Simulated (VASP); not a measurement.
# FeSi2 (Linzhiite) (P4/mmm) in VASP: further runs

One crystal, FeSi2 (Linzhiite), is run at these levels: r2SCAN; tasks: single point.

Everything below comes from runs of VASP 6.6.1. Logs are shortened: lines on timing, memory, paths and dates and some standing lists are left out, and cuts for length are marked.

## Step 1: The crystal as given

Symmetry: P4/mmm, No. 123, tetragonal system. The conventional cell has a = 2.684 Å, b = 2.684 Å, c = 5.128 Å, α = 90.00°, β = 90.00°, γ = 90.00°. Around Fe (site symmetry 4/mmm) lie 8 Si at 2.35 Å and 4 Fe at 2.68 Å. Around Si (site symmetry 4mm) lie 4 Fe at 2.35 Å and 5 Si at 2.36 to 2.68 Å.

## Step 2: Single point, r2SCAN, collinear spin, ferromagnetic start

INCAR reads:

```
  PREC = Accurate
  ENCUT = 400
  EDIFF = 1E-6
  ISMEAR = 0
  SIGMA = 0.05
  LREAL = False
  LASPH = True
  NELM = 100
  ALGO = Normal
  ISIF = 2
  LWAVE = False
  LCHARG = False
  ISPIN = 2
  MAGMOM = 3 0 0
  LORBIT = 11
  LMAXMIX = 4
  METAGGA = R2SCAN
  LMIXTAU = True
  NBANDS = 19
  ADDGRID = False
```

KPOINTS reads:

```
regular mesh
0
Gamma
  2 2 1
```

POSCAR reads:

```
FeSi2
1.0
    2.6840000000      0.0000000000      0.0000000000
    0.0000000000      2.6840000000      0.0000000000
    0.0000000000      0.0000000000      5.1280000000
Fe Si
1 2
Direct
    0.0000000000      0.0000000000      0.0000000000
    0.5000000000      0.5000000000      0.7300000000
    0.5000000000      0.5000000000      0.2700000000
```

Potentials or basis: VASP PAW PBE potentials, release 64 (Fe, Si).

Started as:

```console
$ cat potpaw_PBE.64/Fe/POTCAR potpaw_PBE.64/Si/POTCAR > POTCAR
$ mpirun -np 1 vasp_std > vasp.out
```

OUTCAR:

```text
PREC = Accurate
   ENCUT = 400
   EDIFF = 1E-6
   ISMEAR = 0
   LREAL = False
   LASPH = True
   NELM = 100
   ISIF = 2
   ISPIN = 2
   LORBIT = 11
   METAGGA = R2SCAN

 Found      3 irreducible k-points:

 Following reciprocal coordinates:
            Coordinates               Weight
  0.000000  0.000000  0.000000      1.000000
  0.500000  0.000000  0.000000      2.000000
  0.500000  0.500000  0.000000      1.000000
   k-points           NKPTS =      3   k-points in BZ     NKDIM =      3   number of bands    NBANDS=     19
   number of dos      NEDOS =    301   number of ions     NIONS =      3
   total plane-waves  NPLWV =  11664
   dimension x,y,z NGX =    18 NGY =   18 NGZ =   36
   dimension x,y,z NGXF=    36 NGYF=   36 NGZF=   72
   ions per type =               1   2
   NGX,Y,Z   is equivalent  to a cutoff of  11.15, 11.15, 11.67 a.u.
   NGXF,Y,Z  is equivalent  to a cutoff of  22.30, 22.30, 23.34 a.u.
 SYSTEM =  unknown system
   PREC   = accura    normal or accurate (medium, high low for compatibility)
   ISTART =      0    job   : 0-new  1-cont  2-samecut
   ICHARG =      2    charge: 1-file 2-atom 10-const
   ISPIN  =      2    spin polarized calculation?
   LNONCOLLINEAR =      F non collinear calculations
   LSORBIT =      F    spin-orbit coupling
   LASPH  =      T    aspherical Exc in radial PAW
   ENCUT  =  400.0 eV  29.40 Ry    5.42 a.u.   4.38  4.38  8.36*2*pi/ulx,y,z
   NELM   =    100;   NELMIN=  2; NELMDL= -5     # of ELM steps
   EDIFF  = 0.1E-05   stopping-criterion for ELM
[... 8 lines left out ...]
   TEBEG  =    0.0;   TEEND  =   0.0 temperature during run
   PSTRESS=    0.0 pullay stress
   NELECT =      16.0000    total number of electrons
   NUPDOWN=      -1.0000    fix difference up-down
   EMIN   =  10.00;   EMAX   =-10.00  energy-range for DOS
   EFERMI =   0.00;   METHOD = LEGACY
   ISMEAR =     0;   SIGMA  =   0.05  broadening in eV -4-tet -1-fermi 0-gaus
   EFERMI_NEDOS =   21; number of points for ismear=-14 and -15
   IALGO  =     38    algorithm
   IMIX   =      4    mixing-type and parameters
     AMIX     =   0.40;   BMIX     =  1.00
     AMIX_MAG =   1.60;   BMIX_MAG =  1.00
  volume/ion in A,a.u.               =      12.31        83.10
  Fermi-wavevector in a.u.,A,eV,Ry     =   1.238636  2.340683 20.874330  1.534220
  Thomas-Fermi vector in A             =   2.373153
   LORBIT       =     11    0 simple, 1 ext, 2 COOP (PROOUT), +10 PAW based schemes
   METAGGA = R2SCAN    functional components
   LHFCALC =     F    Hartree Fock is set to
   AEXX    =    0.0000 exact exchange contribution
   IVDW    =     0    specifies the selected vdW correction
   LEPSILON=     F    determine dielectric tensor
   LRPA    =     F    only Hartree local field effects (RPA)
 spin polarized calculation
 Gauss-broadening in eV      SIGMA  =   0.05
  energy-cutoff  :      400.00
  volume of cell :       36.94
 maximum number of plane-waves:       677
 NGX is ok and might be reduce to    18
   NGX =  9   NGY =  9   NGZ = 17

 number of electron      15.9999999 magnetization       1.0000268

 Free energy of the ion-electron system (eV)
  ---------------------------------------------------
  ext. energy  EPLUGINS =         0.00000000
  ---------------------------------------------------
  free energy    TOTEN  =       -33.53300511 eV

  energy without entropy =      -33.53300511  energy(sigma->0) =      -33.53300511

 E-fermi :   9.6308     XC(G=0): -12.7847

 val. band max:        9.3171800736   @ k =   0.5000   0.0000   0.0000
 cond. band min:      10.2285585178   @ k =   0.0000   0.0000   0.0000
 fundamental gap:      0.9113784442
 Fermi energy:         9.6308484572

 spin component 1

 k-point     1 :       0.0000    0.0000    0.0000
  band No.  band energies     occupation
      1      -4.6648      1.00000
      2       0.3565      1.00000
      3       1.5726      1.00000
      4       5.6048      1.00000
      5       7.5519      1.00000
      6       8.1302      1.00000
[... 11 lines left out ...]
     18      22.0294      0.00000
     19      25.4263      0.00000

 k-point     2 :       0.5000    0.0000    0.0000
  band No.  band energies     occupation
      1      -0.4284      1.00000
      2       1.5637      1.00000
      3       2.6259      1.00000
      4       5.2694      1.00000
      5       5.9262      1.00000
      6       6.1455      1.00000
[... 11 lines left out ...]
     18      25.9293      0.00000
     19      26.0326      0.00000

 k-point     3 :       0.5000    0.5000    0.0000
  band No.  band energies     occupation
      1       1.6725      1.00000
      2       4.9445      1.00000
      3       4.9445      1.00000
      4       5.2773      1.00000
      5       5.2773      1.00000
      6       6.6143      1.00000
[... 11 lines left out ...]
     18      23.1730      0.00000
     19      26.8307      0.00000
 Fermi energy:         9.6308484572

 spin component 2

 k-point     1 :       0.0000    0.0000    0.0000
  band No.  band energies     occupation
      1      -4.8000      1.00000
      2       0.2157      1.00000
      3       1.6149      1.00000
      4       7.2264      1.00000
      5       8.8362      1.00000
      6       8.8362      1.00000
[... 11 lines left out ...]
     18      22.0287      0.00000
     19      25.3962      0.00000

 k-point     2 :       0.5000    0.0000    0.0000
  band No.  band energies     occupation
      1      -0.5279      1.00000
      2       1.5406      1.00000
      3       2.7176      1.00000
      4       5.1897      1.00000
      5       5.7696      1.00000
      6       7.4642      1.00000
[... 11 lines left out ...]
     18      25.8804      0.00000
     19      26.1910      0.00000

 k-point     3 :       0.5000    0.5000    0.0000
  band No.  band energies     occupation
      1       1.9073      1.00000
      2       5.1929      1.00000
      3       5.1929      1.00000
      4       5.2272      1.00000
      5       5.2272      1.00000
      6       6.7372      1.00000
[... 11 lines left out ...]
     18      23.1204      0.00000
     19      26.7617      0.00000

------------------------ aborting loop because EDIFF is reached ----------------------------------------

  FORCE on cell =-STRESS in cart. coord.  units (eV):
  Direction    XX          YY          ZZ          XY          YZ          ZX
  --------------------------------------------------------------------------------------
  -------------------------------------------------------------------------------------
  Total        1.7293760      1.7293760     -1.1243559      0.0000000     -0.0000000     -0.0000000
  in kB       75.0044382     75.0044382    -48.7642284      0.0000000     -0.0000000     -0.0000000
  external PRESSURE =      33.7482160 kB  Pullay stress =       0.0000000 kB

 VOLUME and BASIS-vectors are now :
 -----------------------------------------------------------------------------
  energy-cutoff  :      400.00
  volume of cell :       36.94
      direct lattice vectors                 reciprocal lattice vectors
     2.684000000  0.000000000  0.000000000     0.372578241  0.000000000  0.000000000
     0.000000000  2.684000000  0.000000000     0.000000000  0.372578241  0.000000000
     0.000000000  0.000000000  5.128000000     0.000000000  0.000000000  0.195007800

 POSITION                                       TOTAL-FORCE (eV/Angst)
 -----------------------------------------------------------------------------------
      0.00000      0.00000      0.00000         0.000000      0.000000      0.000000
      1.34200      1.34200      3.74344         0.000000     -0.000000     -0.796570
      1.34200      1.34200      1.38456        -0.000000     -0.000000      0.796570
 -----------------------------------------------------------------------------------
    total drift:                               -0.000000     -0.000000      0.000000

  FREE ENERGIE OF THE ION-ELECTRON SYSTEM (eV)
  ---------------------------------------------------
  free  energy   TOTEN  =       -33.5330051139 eV

  energy  without entropy=      -33.5330051139  energy(sigma->0) =      -33.53300511

 total charge

# of ion       s       p       d       tot
------------------------------------------
    1        0.470   0.706   6.705   7.882
    2        0.719   0.944   0.000   1.663
    3        0.719   0.944   0.000   1.663
--------------------------------------------------
tot          1.908   2.594   6.705  11.208

 magnetization (x)

# of ion       s       p       d       tot
------------------------------------------
    1       -0.024   0.005   1.179   1.160
    2       -0.005  -0.011   0.000  -0.015
    3       -0.005  -0.011   0.000  -0.015
--------------------------------------------------
tot         -0.033  -0.016   1.179   1.129
```

Wall time 11 s (1 thread of Intel Xeon 6975P-C (Granite Rapids), shared host); peak memory 0.14 GiB.

These settings aren't checked as converged: the numbers below hold their error.

Results:

```
Free energy                                           : -33.5330 eV
Pressure                                              : 3.4 GPa
Largest force                                         : 0.797 eV/Å
Band gap on the k mesh                                : none (metal or under the smearing width)
Net moment                                            : 1.00 μB per cell
Site moments                                          : Fe +1.16; Si -0.01 μB
Valence electrons inside the program's atomic spheres : Fe 7.88; Si 1.66
```

Caveat: the k mesh is coarse (spacing up to 1.23 Å⁻¹), so the values aren't converged; the PAW data sets were made with another functional, which shifts forces and pressure a little.

## Step 3: Single point, r2SCAN, collinear spin, ferromagnetic start

INCAR is that of step 2.

KPOINTS is that of step 2.

POSCAR reads:

```
FeSi2
1.0
    2.6840000000      0.0000000000      0.0000000000
    0.0000000000      2.6840000000      0.0000000000
    0.0000000000      0.0000000000      5.1280000000
Fe Si
1 2
Direct
    0.0068590000      0.0204640000     -0.0048590000
    0.4922930000      0.4837960000      0.7126410000
    0.5107380000      0.4855670000      0.2782310000
```

Potentials or basis: VASP PAW PBE potentials, release 64 (Fe, Si).

Started as:

```console
$ cat potpaw_PBE.64/Fe/POTCAR potpaw_PBE.64/Si/POTCAR > POTCAR
$ mpirun -np 1 vasp_std > vasp.out
```

Run time: 12 s. Hardware: 1 thread of Intel Xeon 6975P-C (Granite Rapids), shared host; peak memory 0.14 GiB.

The run converged, but some of its settings lie outside the range that counts as converged, so its numbers aren't taken as properties of the crystal.

Results:

* Free energy: -33.4480 eV
* Pressure: 1.4 GPa
* Largest force: 1.340 eV/Å
* Band gap on the k mesh: none (metal or under the smearing width)
* Net moment: 1.00 μB per cell
* Site moments: Fe +1.15; Si -0.02 μB
* Valence electrons inside the program's atomic spheres: Fe 7.77; Si 1.67

Caveat: the k mesh is coarse (spacing up to 1.23 Å⁻¹), so the values aren't converged; the PAW data sets were made with another functional, which shifts forces and pressure a little.

## Step 4: Single point, r2SCAN, collinear spin, ferromagnetic start

Edit INCAR of step 3 so:

```diff
@@ -1,3 +1,3 @@
   PREC = Accurate
-  ENCUT = 400
+  ENCUT = 450
   EDIFF = 1E-6
```

KPOINTS is that of step 3.

POSCAR reads:

```
FeSi2
1.0
    2.6840000000      0.0000000000      0.0000000000
    0.0000000000      2.6840000000      0.0000000000
    0.0000000000      0.0000000000      5.1280000000
Fe Si
1 2
Direct
    0.0000000000      0.0000000000      0.0000000000
    0.5000000000      0.5000000000      0.7300000000
    0.5000000000      0.5000000000      0.2700000000
```

Started as:

```console
$ cat potpaw_PBE.64/Fe/POTCAR potpaw_PBE.64/Si/POTCAR > POTCAR
$ mpirun -np 1 vasp_std > vasp.out
```

Wall time 12 s (1 thread of Intel Xeon 6975P-C (Granite Rapids), shared host); peak memory 0.16 GiB.

These settings aren't checked as converged: the numbers below hold their error.

What came out:

```yaml
Free_energy: -33.5335 eV
Pressure: 3.5 GPa
Largest_force: 0.794 eV/Å
Band_gap_on_the_k_mesh: none (metal or under the smearing width)
Net_moment: 1.00 μB per cell
Site_moments: Fe +1.16; Si -0.01 μB
Valence_electrons_inside_the_program's_atomic_spheres: Fe 7.88; Si 1.66
```

Caveat: the k mesh is coarse (spacing up to 1.23 Å⁻¹), so the values aren't converged; the PAW data sets were made with another functional, which shifts forces and pressure a little.

## Step 5: The reference run

An earlier run on the cell as given: functional PBEsol; potentials or basis VASP PAW PBE potentials, release 64 (Fe, Si); cutoff 520 eV; k mesh 10 × 10 × 5; occupations fermi-dirac, width 0.05 eV; collinear spin, ferromagnetic start; starting moments [3.0, 0.0, 0.0] μB.

* Pressure: -1.2 GPa
* Largest force: 0.272 eV/Å
* Band gap on the k mesh: none (metal or under the smearing width)
* Net moment: 0.00 μB per cell
* Valence electrons inside the program's atomic spheres: Fe 7.88; Si 1.63
